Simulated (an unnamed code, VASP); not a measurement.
BP in VASP and in the unnamed code

```
CELL_PARAMETERS angstrom
0.00000 2.26900 2.26900
2.26900 0.00000 2.26900
2.26900 2.26900 0.00000
ATOMIC_POSITIONS crystal
P 0.75465 0.75555 0.74339
B 0.99030 0.00905 0.99753
```

Change from the starting cell: atoms moved at random, drawn with an rms of 0.05 Å.

Alike in both runs: task single point; functional PBE; k mesh 10 × 10 × 10; occupations fermi-dirac, width 0.05 eV; no spin polarisation.

|  | VASP | unnamed code |
| --- | --- | --- |
| version | VASP 6.6.1 | unnamed code |
| potentials or method | VASP PAW PBE potentials, release 64 (P, B) | unnamed-code PAW soft_1 |
| plane-wave cutoff (eV) | 520 | 420 |
| valence electrons in the cell | 8 | 8 |

|  | VASP | unnamed code | unnamed code less VASP |
| --- | --- | --- | --- |
| gap on the k mesh at the Fermi level (eV) | 0.89 | 0.90 | +0.003 |
| least direct gap on the mesh (eV) | 2.84 | 2.84 | +0.004 |
| pressure (GPa) | 1.0 | 1.2 | +0.22 |
| largest component of the traceless stress (GPa) | 1.16 | 1.17 | +0.011 |
| rms of the force components (eV/Å) | 0.393 | 0.394 | +0.0011 |

Atom by atom the forces differ by 0.001 eV/Å (rms over components). With one functional, cell and mesh, what is left measures potentials, basis and numerics.

A k mesh can miss the band edges.

How long it took:

|  | VASP | unnamed code |
| --- | --- | --- |
| wall time | not given | 7 s |
| run on | 1 core | 1 thread |
| processor | Intel Xeon Platinum 8488C (Sapphire Rapids) | Intel Xeon at 2.3 GHz |
| launch command | `mpirun -np 1 vasp_std > vasp.out` | `dft run input.yaml --threads 1 --pin off --max-ram 3584MiB --backend cpu --events-out ev --progress --plain --runs-dir out` |

Each run was timed once on a shared host, so it is rough. A time includes anything else that the run computed. The unnamed code was a development build. These times show the scale of the cost.
